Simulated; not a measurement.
A (021) slab of TiAl$_{2}$ (Cmmm (No. 65)), 24 planes, outer planes Ti (top) and Al (bottom), with 24 atoms (Ti8Al16) in a surface cell of A = 28.625 Å², as cut from the bulk:

```yaml
crystal:
  lattice:
    - [3.93327, 0.00000, 0.00000]
    - [-1.96664, 7.27767, 0.00000]
    - [0.00000, 0.00000, 27.75243]
  atoms:
    - { symbol: Al, position: [0.57582, 0.15163, 0.27025] }
    - { symbol: Ti, position: [0.76034, 0.52067, 0.29290] }
    - { symbol: Al, position: [0.95534, 0.91069, 0.31193] }
    - { symbol: Al, position: [0.15163, 0.30326, 0.33052] }
    - { symbol: Al, position: [0.34792, 0.69583, 0.34910] }
    - { symbol: Ti, position: [0.54293, 0.08585, 0.36813] }
    - { symbol: Al, position: [0.72745, 0.45489, 0.39079] }
    - { symbol: Ti, position: [0.91197, 0.82393, 0.41344] }
    - { symbol: Al, position: [0.10697, 0.21395, 0.43247] }
    - { symbol: Al, position: [0.30326, 0.60652, 0.45106] }
    - { symbol: Al, position: [0.49955, 0.99910, 0.46964] }
    - { symbol: Ti, position: [0.69456, 0.38911, 0.48867] }
    - { symbol: Al, position: [0.87908, 0.75815, 0.51133] }
    - { symbol: Ti, position: [0.06360, 0.12719, 0.53399] }
    - { symbol: Al, position: [0.25860, 0.51721, 0.55301] }
    - { symbol: Al, position: [0.45489, 0.90978, 0.57160] }
    - { symbol: Al, position: [0.65118, 0.30236, 0.59018] }
    - { symbol: Ti, position: [0.84619, 0.69237, 0.60921] }
    - { symbol: Al, position: [0.03071, 0.06141, 0.63187] }
    - { symbol: Ti, position: [0.21523, 0.43045, 0.65453] }
    - { symbol: Al, position: [0.41023, 0.82047, 0.67355] }
    - { symbol: Al, position: [0.60652, 0.21304, 0.69214] }
    - { symbol: Al, position: [0.80281, 0.60562, 0.71073] }
    - { symbol: Ti, position: [0.99782, 0.99563, 0.72975] }
```

The calculation used an electronic-structure code, DFT PBE, scalar-relativistic, plane waves, PAW. Cutoff 420 eV; k points 9×5×1 on the computed 24-atom cell (Γ-centred); Gaussian smearing, width 0.10 eV; no spin polarisation. The cell repeats along c with a dipole correction in the vacuum.

Against the same 24 atoms in the bulk, the slab as cut lies 7.619 eV higher and the relaxed slab 7.314 eV higher.

(1) Work out the surface energy before and after relaxation.

(2) What is the ideal work of this cut, per area?

Answers

(1) The slab has two faces, so γ = (E_slab − N·E_bulk)/(2A), the mean of both. As cut: 7.619/(2 × 28.625) = 0.1331 eV/Å², and 1 eV/Å² = 16.02 J/m², so γ = 2.13 J/m². Relaxed: 7.314/(2 × 28.625) = 0.1278 eV/Å² = 2.05 J/m². Relaxation recovers 4 % of the cost of cutting.

(2) Griffith's ideal work is 2γ: 4.26 J/m² if the new faces stay rigid, 4.09 J/m² if they relax. Other cuts parallel to this plane can cost less. One thickness was run, 24 planes, so γ can still shift with it.

Cutting the crystal costs 4.26 J/m² with rigid faces, and relaxation returns only 4 % of that. Most of the cost is therefore electronic: the cut removes neighbours, and with them metallic cohesion and the directional Ti 3d–Al 3p hybridisation that strengthens titanium aluminides. Small atomic shifts can strengthen the remaining bonds and let charge redistribute at the surface, but they cannot replace the missing partners. Because the atomic planes lie much closer together than a bond length, the cut probably severs bonds reaching several planes deep, so the labels Ti and Al for the outer planes describe the chemistry of each face only in part.

The two ends are complementary halves of one cut and together keep the bulk composition, so the work of separation needs no chemical potentials. It does not reveal which end is cheaper. Nor is it a fracture energy, since in a real crack dislocation motion and other dissipation can add to the reversible work.

Wall-clock times, where recorded: PBE single point (2 runs, 6 to 24 atoms), 12 to 51 s each on 2 threads; PBE relaxation (24 atoms), 3.1 min on 2 threads; PBE cell relaxation (6 atoms), 4.3 min on one thread. They ran on various AMD EPYC and Intel Xeon processors. Launch command of the longest: `dft run input.yaml --threads 1 --pin off --max-ram 2560MiB --backend cpu --events-out ev --progress --plain --runs-dir out`. This isn't a like-for-like benchmark. The hosts were shared with other jobs. The program was a development build.
